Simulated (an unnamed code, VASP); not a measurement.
# Cross-check of Zn27HS27 (start site: H_i (bond centre, by S)) between VASP and the unnamed code, part 2 of 2

Wanted: the spread between two codes on one cell, functional and k mesh. The cell is taken from a series of runs on this material, whose earlier steps may have relaxed, scaled, displaced or heated it; both programs get it as it stands.

VASP 6.6.1 and the unnamed code.

So far: Starting point; the unnamed code: single point, r2SCAN.

### 3. VASP: single point, r2SCAN

Level of this step: r2SCAN, spin-polarised from a ferromagnetic start; plane waves and PAW (Zn, S, H) (VASP).

The same cell, functional and mesh now go to VASP, with its own data sets.

Lines of VASP's logs that name or quote its potential files are left out.

Contents of INCAR:

```
SYSTEM = Zn27HS27
PREC = Accurate
ENCUT = 440
EDIFF = 1E-06
NELM = 200
ISMEAR = 0
SIGMA = 0.01
LREAL = Auto
ALGO = Normal
METAGGA = R2SCAN
LASPH = .TRUE.
NBANDS = 282
ISPIN = 2
MAGMOM = 0 0 0 0 0 -0 0 -0 0 -0 0 0 0 -0 0 0 0 0.02 -0 0 -0 0 0 0 -0 0 0 0 0.01 -0 0.01 0.13 0.03 -0 0.03 0 -0 -0 -0 -0 0.03 0 -0 0 0 0 0 -0 0 0.01 -0 -0 -0 -0 0.13
LORBIT = 11
LWAVE = .FALSE.
LCHARG = .FALSE.
ISIF = 2
ISYM = 0
NUPDOWN = 1
GGA_COMPAT = .FALSE.
LMIXTAU = .TRUE.
```

Contents of POSCAR:

```
Zn27HS27
1.0
    0.0000000000      8.0854837747      8.0854837747
    8.0854837747      0.0000000000      8.0854837747
    8.0854837747      8.0854837747      0.0000000000
Zn S H
27 27 1
Direct
    0.0016800000      0.0009100000      0.0003500000
    0.0009900000      0.9998700000      0.3336500000
    0.0012900000      0.0000600000      0.6678800000
    0.0010000000      0.3342100000      0.9992800000
    0.0001800000      0.3334100000      0.3327900000
    0.9996600000      0.3328800000      0.6659900000
    0.0011800000      0.6684800000      0.9993400000
    0.9995700000      0.6665600000      0.3322200000
    0.9883800000      0.6683700000      0.6677000000
    0.3345600000      0.0015600000      0.0010800000
    0.3352100000      0.9999600000      0.3339400000
    0.3355300000      0.0001100000      0.6681800000
    0.3352400000      0.3344000000      0.9994000000
    0.3333200000      0.3328300000      0.3322400000
    0.3351400000      0.3216500000      0.6677500000
    0.3354600000      0.6687000000      0.9991300000
    0.3349900000      0.6682600000      0.3208400000
    0.3453900000      0.6786900000      0.6776700000
    0.6679900000      0.0012100000      0.0006800000
    0.6676900000      0.0009100000      0.3343600000
    0.6684200000      0.0016400000      0.6672700000
    0.6677200000      0.3348600000      0.0003600000
    0.6666500000      0.3342100000      0.3336500000
    0.6668400000      0.3344700000      0.6679000000
    0.6683300000      0.6678100000      0.0010400000
    0.6666900000      0.6684500000      0.3339000000
    0.6667700000      0.6687500000      0.6681700000
    0.2503300000      0.2497500000      0.2492100000
    0.2494600000      0.2457100000      0.5820300000
    0.2515100000      0.2518300000      0.9162800000
    0.2493700000      0.5826400000      0.2447600000
    0.2282900000      0.5615500000      0.5608400000
    0.2505900000      0.5838000000      0.9226500000
    0.2515300000      0.9167500000      0.2514000000
    0.2506300000      0.9236600000      0.5833100000
    0.2519400000      0.9183800000      0.9178300000
    0.5837500000      0.2512200000      0.2506600000
    0.5836800000      0.2519000000      0.5841800000
    0.5848500000      0.2513500000      0.9175400000
    0.5835200000      0.5847200000      0.2513400000
    0.5903600000      0.5838200000      0.5832900000
    0.5851300000      0.5851500000      0.9178200000
    0.5848400000      0.9180500000      0.2508700000
    0.5852100000      0.9184400000      0.5846200000
    0.5850000000      0.9182100000      0.9177200000
    0.9171000000      0.2503300000      0.2497500000
    0.9166300000      0.2498400000      0.5829600000
    0.9179900000      0.2512400000      0.9163800000
    0.9164800000      0.5836000000      0.2491700000
    0.9123800000      0.5827100000      0.5820200000
    0.9186000000      0.5847500000      0.9162300000
    0.9179900000      0.9169900000      0.2506700000
    0.9186800000      0.9169000000      0.5842000000
    0.9181500000      0.9180900000      0.9175000000
    0.2869500000      0.6205200000      0.6185100000
```

Contents of KPOINTS:

```
Points of the shifted mesh
8
Reciprocal
 0.2500000000  0.2500000000  0.2500000000 1
 0.2500000000  0.2500000000  0.7500000000 1
 0.2500000000  0.7500000000  0.2500000000 1
 0.2500000000  0.7500000000  0.7500000000 1
 0.7500000000  0.2500000000  0.2500000000 1
 0.7500000000  0.2500000000  0.7500000000 1
 0.7500000000  0.7500000000  0.2500000000 1
 0.7500000000  0.7500000000  0.7500000000 1
```

Potentials, in the order of the species: Zn, S and H (PBE family, release 64).

Run with:

```
$ export OMP_NUM_THREADS=3
$ mpirun -np 1 vasp_std
```

Numbers of over 12 decimals in the logs are rounded to 6 here.

The log of the run:

```text
[banner, memory and clock lines left out]
running    1 mpi-ranks, on    1 nodes
[...]
Offloading initialized ...    1 GPUs detected
[...]
|                                                                             |
|               ----> ADVICE to this user running VASP <----                  |
|                                                                             |
|     You enforced a specific xc type in the INCAR file but a different       |
|     [... a line on the potential file left out ...]
|     I HOPE YOU KNOW WHAT YOU ARE DOING!                                     |
|                                                                             |

 LDA part: xc-table for (None), standard interpolation
 POSCAR, INCAR and KPOINTS ok, starting setup
[...]
entering main loop
       N       E                     dE             d eps       ncg     rms          rms(c)
DAV:   1     0.437856172953E+04    0.43786E+04   -0.19531E+05  9024   0.191E+03
DAV:   2     0.367993902932E+03   -0.40106E+04   -0.38970E+04  9024   0.500E+02
DAV:   3    -0.507827418464E+03   -0.87582E+03   -0.83940E+03  9516   0.199E+02
DAV:   4    -0.590865701565E+03   -0.83038E+02   -0.82162E+02 10160   0.621E+01
[...]
DAV:  25    -0.510153123094E+03   -0.11543E-05   -0.31916E-07  4992   0.640E-03    0.353E-03
DAV:  26    -0.510153127088E+03   -0.39940E-05   -0.61694E-07  5040   0.451E-03    0.166E-03
DAV:  27    -0.510153126700E+03    0.38744E-06   -0.36228E-07  4992   0.346E-03
   1 F= -.51015313E+03 E0= -.51015313E+03  d E =-.421540E-13  mag=     1.0000
```

Hardware: 1 × NVIDIA H100 80GB HBM3 (shared with other runs) with 1 MPI rank × 3 threads of AMD EPYC 7R13 (Zen 3), shared host.

OUTCAR, selected parts (step 3):

```text
  FREE ENERGIE OF THE ION-ELECTRON SYSTEM (eV)
  ---------------------------------------------------
  free  energy   TOTEN  =      -510.1531267004 eV

  energy  without entropy=     -510.1531267004  energy(sigma->0) =     -510.15312670

 magnetization (x)
# of ion       s       p       d       tot
------------------------------------------
    1        0.000   0.000   0.000   0.000
    2       -0.000   0.000   0.000   0.000
    3       -0.000  -0.000   0.000  -0.000
    4       -0.000   0.000   0.000   0.000
    5        0.000  -0.000   0.000   0.000
    6        0.000  -0.000  -0.000  -0.000
    7       -0.000  -0.000   0.000  -0.000
    8        0.000  -0.000  -0.000  -0.000
    9       -0.001  -0.003   0.002  -0.001
   10       -0.000  -0.000  -0.000  -0.000
   11       -0.000  -0.000   0.000  -0.000
   12        0.002   0.002   0.002   0.007
   13       -0.000  -0.000   0.000  -0.000
[...]
--------------------------------------------------
tot          0.188   0.421   0.024   0.633

[... 1 further part left out ...]
```

The gap is read on the k-mesh alone, so it is an upper bound where the band edges lie off the mesh.

### 4. Differences

Known differences besides the potentials themselves: VASP starts from the moments at which the unnamed code ended; VASP keeps PBE cores, the unnamed code makes them for the functional; fixed occupations in the unnamed code, narrow Gaussian smearing in VASP; the cutoff is 500 eV in the unnamed code and 440 eV in VASP (PREC = Accurate, projectors in real space); site moments are counted in spheres of each program's own size. Total energies have different zeros and are not compared.

Both answers:

| quantity | unnamed code | VASP | difference |
| --- | --- | --- | --- |
| total moment, fixed by the input (μB) | 1.00 | 1.00 | 0.00 |
| moment on S32 (μB) | 0.13 | 0.26 | -0.13 |
| moment on Zn18 (μB) | 0.03 | 0.17 | -0.14 |
| moment on H55 (μB) | 0.13 | 0.09 | +0.05 |

Forces on 9 of the 55 atoms, those with the largest forces and the largest differences (eV/Å; atoms numbered as in POSCAR):

```csv
atom,"unnamed code x, y, z","VASP x, y, z"
Zn1,"0.031, 0.025, 0.024","0.045, 0.035, 0.031"
Zn10,"0.032, 0.031, 0.028","0.037, 0.020, 0.015"
Zn23,"0.028, 0.026, 0.026","0.016, 0.032, 0.038"
S30,"-0.039, -0.036, -0.036","-0.039, -0.036, -0.039"
S32,"0.056, 0.057, 0.054","0.054, 0.055, 0.053"
S34,"-0.038, -0.041, -0.034","-0.039, -0.045, -0.034"
S38,"-0.035, -0.037, -0.039","-0.036, -0.037, -0.038"
S51,"-0.037, -0.037, -0.037","-0.037, -0.036, -0.038"
S53,"-0.038, -0.037, -0.038","-0.038, -0.037, -0.038"
```

The forces differ by 6.1 meV/Å r.m.s., which is 21.6 % of the r.m.s. force of 0.028 eV/Å (both taken over all components). The two runs ended with unlike total or site moments, perhaps in different magnetic states; the other differences may follow from that, so they don't measure the programs' precision.

### 5. What came out

```json
{
  "difference in moment on Zn18 (single point, r2SCAN)": "-0.14 μB"
}
```

In words: The difference in moment on Zn18 is -0.14 μB (single point, r2SCAN). The runs of the single point, r2SCAN pair ended with unlike moments, so it says little about numerical agreement. What causes the difference of the single point, r2SCAN pair stays open here. How closely two codes agree says nothing of how well the functional describes the real material.

[Lines on the potential files, build, host, timing and source positions are cut from VASP's logs without a mark.]

[Logs are printed without paths, hosts, clocks, repeated set-up lines and the standing remarks that a program may print on its own settings, such as how far it seeks lower states.]

[Hosts, paths, dates, database ids (printed as entryN), source tags and the programs' standing remarks are cut or masked in the printed files.]

[VASP runs that did not converge can be left out without a line of their own.]
